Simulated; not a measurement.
**MnPt: how the energy converges with the cutoff**

MnPt, P1, a = 2.853 Å, b = 2.802 Å, c = 3.712 Å, α, β, γ = 89.0°, 89.9°, 91.5°. The program: PBE, PAW, cutoff varied, Γ-centred 10×10×8 mesh on 2 atoms, Gaussian smearing 0.10 eV; collinear spin, largest moment 3.7 μB. Single points at one geometry with displaced atoms, the cutoff alone changed; ΔE is the energy at zero smearing over the run at 600 eV. The runs up to 350 eV lie under the cutoff recommended for these PAW datasets.

```
cutoff (eV)  ΔE (meV/atom)
        200        9820.78
        250        1392.01
        300         141.78
        350              ?
        420           2.65
```

Question: Assume ΔE falls exponentially with the cutoff, fit y = ln ΔE against x, the cutoff in eV, to the other rows, and predict the missing value.

Answer: y = 9.192, 7.239, 4.954, 0.975. Means x = 292.5, y = 5.5900; Σ(Δx)² = 26675, ΣΔxΔy = -996.5; the slope is their ratio. y = 16.52 − 0.03736 x, a factor of ten per 62 eV. At 350 eV this gives ΔE = 31.31 meV/atom. The run gave 10.68, a ratio of 2.93. Between neighbouring rows the decay runs from a factor of ten per 45 eV to one per 116 eV, so one exponential is only a rough guide. The fast fall gives way to a slow tail.

Cost: 6 runs of about 7.5 core-minutes in all, on Arm Neoverse V1 (shared hosts).